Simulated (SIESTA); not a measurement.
# HfN in SIESTA: convergence with EnergyShift

Input of the first run (EnergyShift 0.05); the others differ in this setting and in those tied to it:

The input run.py:

```python
from ase import Atoms
from ase.calculators.siesta import Siesta
from ase.units import Ry, GPa

atoms = Atoms(
    ['Hf', 'N'],
    cell=[
        [0.0, 2.256, 2.256],
        [2.256, 0.0, 2.256],
        [2.256, 2.256, 0.0],
    ],
    scaled_positions=[
        [0.025578, 0.011518, -0.01355],
        [0.486813, 0.502851, 0.51365],
    ],
    pbc=True,
)

fdf = {
    'SCFMustConverge': False,
    'OccupationFunction': 'FD',
    'ElectronicTemperature': '0.05 eV',
    'MaxSCFIterations': '120',
    'SCF.Mixer.Method': 'Pulay',
    'SCF.Mixer.Weight': '0.25',
    'SCF.Mixer.History': '8',
    'SCF.DM.Tolerance': '5.0e-05',
    'SCF.H.Tolerance': '1.0e-03 eV',
    'WriteForces': 'true',
    'Charge.Mulliken': 'end',
}
calc = Siesta(
    label="HfN",
    command="siesta < PREFIX.fdf > PREFIX.out",
    pseudo_path="pseudos",
    pseudo_qualifier="",
    xc=('GGA', 'PBE'),
    basis_set="DZP",
    mesh_cutoff=800 * Ry,
    energy_shift=0.05 * Ry,
    kpts=[8, 8, 8],
    spin="non-polarized",
    fdf_arguments=fdf,
)
atoms.calc = calc

print(f"energy = {atoms.get_potential_energy():.6f} eV")
free = atoms.get_potential_energy(force_consistent=True)
print(f"free energy = {free:.6f} eV")
print("forces (eV/A):")
print(atoms.get_forces(apply_constraint=False).round(6))
print("stress (GPa, Voigt order, tension positive):", (atoms.get_stress() / GPa).round(4))
```

Potentials or basis: PseudoDojo 0.4 standard (PBE files), DZP (energy shift 0.05 Ry).

The run is started by

```console
$ python run.py
```

The cell isn't the ideal one: atoms moved at random, drawn with an rms of 0.05 Å.

Hardware: 1 thread of Arm Neoverse V2 (shared host).

```
EnergyShift  energy less the tightest run, at zero smearing (meV/atom)  pressure (GPa)  largest force (eV/Å)  SCF cycles  CPU time (s)  peak memory (GiB)
       0.05                                                    1495.65           -5.58                 1.404           9            14               0.19
       0.03                                                     787.80            3.80                 1.476           9            17                0.2
       0.02                                                     494.73            7.51                 1.493           9            20               0.21
       0.01                                                     243.35           10.80                 1.489           9            28               0.24
      0.005                                                     124.15           12.10                 1.435           9            41               0.26
      0.003                                                      60.11           12.58                 1.477           9            54               0.29
      0.002                                                      26.78           13.62                 1.487           9            70               0.31
      0.001                                                       0.00           14.38                 1.432           9            94               0.35
```

Not settled before the last step: the energy (to 1 meV/atom), the pressure (to 0.1 GPa), the largest force (to 0.005 eV/Å). The tightest run that finished is the yardstick and may itself not be fully converged.

Caveat, for the tightest run too: semicore shells carry a single zeta, which can move pressures by several GPa and volumes by a few percent; the basis of atomic orbitals isn't converged, which shifts pressures, moduli and gaps. The run has no spin-orbit coupling, so splittings on Hf are missing.
